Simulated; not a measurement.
Pd:

```
CELL_PARAMETERS angstrom
0.00000 1.94650 1.94650
1.94650 0.00000 1.94650
1.94650 1.94650 0.00000
ATOMIC_POSITIONS crystal
Pd 0.00000 0.00000 0.00000
```

Base run:

```yaml
Program: an electronic-structure code
Functional: PBE
Potentials_or_basis: all-electron LAPW, scalar-relativistic
Cutoff: 266 eV (chosen from the basis error)
Basis_error_allowed: 0.001 eV/atom
k_mesh: 12 × 12 × 12
Occupations: gaussian, width 0.022 eV
Spin: no spin polarisation
```

Its results: pressure 6.8 GPa.

Q: The run is repeated on the same cell with these changes: functional from PBE to r2SCAN; occupations from gaussian, width 0.022 eV to fermi-dirac, width 0.05 eV. What comes out?

A: Pressure 2.1 GPa.

Time and hardware: of two timed runs behind this, the shorter took 4.4 s of wall time and the longer 5.7 s, on one thread of Intel Xeon 6975P-C (Granite Rapids). The hosts were shared, and the program was a development build.
